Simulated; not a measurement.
# Does Sr3Hf2O7 in I4/mmm form from HfO2 and SrO?

Plane-wave DFT with scalar-relativistic PAW potentials, cutoff 420 eV, Γ-centred meshes chosen by cell and gap, Gaussian smearing with energies taken to zero width. Every cell was relaxed (cell and atoms) in a run of its own, within the symmetry of its start. Functional: PBE.

The ternary relaxed to I4/mmm, 12 atoms in the computed cell, a = 4.142 Å, c = 21.028 Å; sites (symmetry × multiplicity) Sr 4/mmm × 2 + 4mm × 4, Hf 4mm × 4, O 2mm. × 8 + 4/mmm × 2 + 4mm × 4.

Total energies hold large constants for each element; a whole number of eV per atom of each element is taken off below, which cancels in a balanced reaction.

```csv
compound,lowest structure computed,structures tried,V (Å³/atom),gap on mesh (eV),"E (eV per formula unit, common shift removed)"
Sr3Hf2O7,I4/mmm,1,15.03,3.68,-39.5974
HfO2,I4_1/amd,11,14.33,4.43,-10.6928
SrO,Fm-3m,7,17.52,3.33,-5.6287
```

Balance the reaction and work out its energy at 0 K.

The balance is 2 HfO2 + 3 SrO → Sr3Hf2O7. ΔE = -1.326 eV per formula unit, -110 meV/atom, and the volume changes by -5.6 %. The ternary lies below these binaries, so it can form from them; whether it is stable also hangs on other ternaries and on other oxidation states, which this balance leaves out. Against the elements it is bound by 3.20 eV/atom, 29 times the size of this reaction energy: most of the binding is already in the binaries, and stability is decided by the small rest. A lower form of a binary that wasn't tried would raise the value, and a lower form of the ternary would lower it. This functional puts HfO2 lowest in I4_1/amd, which isn't its usual phase at room temperature.

Spin-orbit coupling is left out, which matters for the bands of heavy elements.

Cost: 6 timed runs behind this took 2.9 s to 2 min of wall time each (median 28 s), on 1 to 4 threads of Arm Neoverse N1 or Intel Xeon Platinum 8259CL (Skylake/Cascade Lake), where recorded. Launch command of the longest: `dft run input.yaml --threads 1 --pin off --max-ram 2560MiB --backend cpu --events-out ev --progress --plain --runs-dir out`. Some hosts were shared, so the times are rough. The program was a development build.
